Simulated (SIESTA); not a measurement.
CuO:

```
Cu O
1.0
     4.16094    0.00000    0.00000
     0.00000    4.16094    0.00000
     0.00000    0.00000    3.88764
Cu O
3 3
Direct
  0.97755 0.98817 0.96033
  0.03967 0.52611 0.51817
  0.48116 0.99342 0.50592
  0.01104 0.50282 0.97548
  0.46136 0.98875 0.98674
  0.02922 0.00073 0.55336
```

The cell comes from a database or a generator and needn't be the stable form of this composition.

Program: SIESTA 5.4.2. Alike in all runs: task single point; potentials or basis PseudoDojo 0.4 standard (PBE files), DZP (energy shift 0.003 Ry; two zetas on semicore shells); no spin polarisation; cell as given; k mesh 7 × 7 × 7; smearing fermi-dirac 0.05 eV; grid cutoff 800 Ry; energy shift 0.003 Ry.

Task: Order these runs on this cell by their pressure, lowest first.
A. level optB88-vdW
B. level vdW-DF-cx
C. level vdW-DF
D. level VV10
E. level vdW-DF2

Result: B (13.7 GPa), A (18.0 GPa), D (21.0 GPa), C (25.9 GPa), E (30.0 GPa).

Caveats: short orbitals over semicore shells can move pressures by several GPa; the potentials were made for another functional, which shifts forces and pressure; the basis of atomic orbitals isn't converged, which shifts pressures, moduli and gaps; an odd number of electrons without spin polarisation forces a metal; a magnetic or distorted state may lie lower; the run has no spin polarisation.

Wall-clock times with 6 atoms in the input: VV10 single point, 2.5 min; optB88-vdW single point, 2.6 min; vdW-DF2 single point, 2.6 min; vdW-DF single point, 2.8 min; vdW-DF-cx single point, 2.8 min. They ran on one thread of Arm Neoverse V1. The times give a sense of scale, and aren't a controlled comparison. The hosts were shared, so the times are rough.
